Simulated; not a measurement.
## K2Se: the change of pressure with volume scale

Periodic Kohn-Sham DFT of a crystal at fixed atoms, scaled to volume_scale times the given cell; pressure positive in compression, energy less spherical unpolarised free atoms, largest_vzz the field gradient of largest size among the nuclei. The results are calculated, by an electronic-structure code.

The cell before it is scaled or strained (space group Fm-3m, No. 225):
```
CELL_PARAMETERS angstrom
0.00000 3.83800 3.83800
3.83800 0.00000 3.83800
3.83800 3.83800 0.00000
ATOMIC_POSITIONS crystal
K 0.25000 0.25000 0.25000
K 0.75000 0.75000 0.75000
Se 0.00000 0.00000 0.00000
```

Settings of every row: method all-electron PAW; functional LDA; relativity scalar; k mesh 6x6x6; filling fermi-dirac; smearing width 0.03 eV; nucleus gaussian.

Atom start moment: 0 on all atoms.

| row | volume scale | V (Å³/atom) | pressure (GPa) |
| --- | --- | --- | --- |
| 1 | 0.94 | 35.428 | -0.507 |
| 2 | 0.96 | 36.182 | ? |
| 3 | 0.98 | 36.936 | -1.197 |
| 4 | 0.99 | 37.313 | -1.346 |
| 5 | 1 | 37.69 | -1.485 |
| 6 | 1.01 | 38.067 | -1.617 |
| 7 | 1.02 | 38.444 | -1.74 |
| 8 | 1.04 | 39.197 | -1.967 |
| 9 | 1.06 | 39.951 | -2.167 |

Question: what pressure should row 2 give?

Worked fit of pressure. Take u = (V_r/V)^(2/3) − 1 with V_r = 37.879 Å³ an atom, which is twice the finite (Eulerian) strain; such expansions in the strain, on which the Birch-Murnaghan equation of state is built, carry the rest volume and the bulk modulus. The shown rows have u = 0.04561, 0.01695, 0.01009, 0.00334, -0.0033, -0.00982, -0.02254, -0.03488. Least squares give pressure = −1.5521 + 19.819 × u + 64.95 × u² + 64 × u³ GPa; a parabola predicts inner rows, each left out in turn, worse (root mean square 0.0011 against 0.0006 GPa). The rows lie off it by 0.000, 0.000, -0.001, 0.000, 0.000, 0.001, 0.000, 0.000. The withheld row has u = 0.03103, so the fit gives −1.5521 + 19.819 × (0.03103) + 64.95 × (0.03103)² + 64 × (0.03103)³ = -0.873 GPa.

The calculation gave -0.873 GPa. The fit meets it to the printed digit.

Cost: 9 timed runs behind this (inputs of 3 atoms) needed 3.6 to 9.6 s of wall time each (median 3.8 s), on one thread of Arm Neoverse V1 or Arm Neoverse V2. Launch command: `dft run input.yaml --threads 1 --pin off --max-ram 4096MiB --backend cpu --events-out ev --progress --plain --runs-dir out`. The hosts were shared with other jobs. The program was a development build.
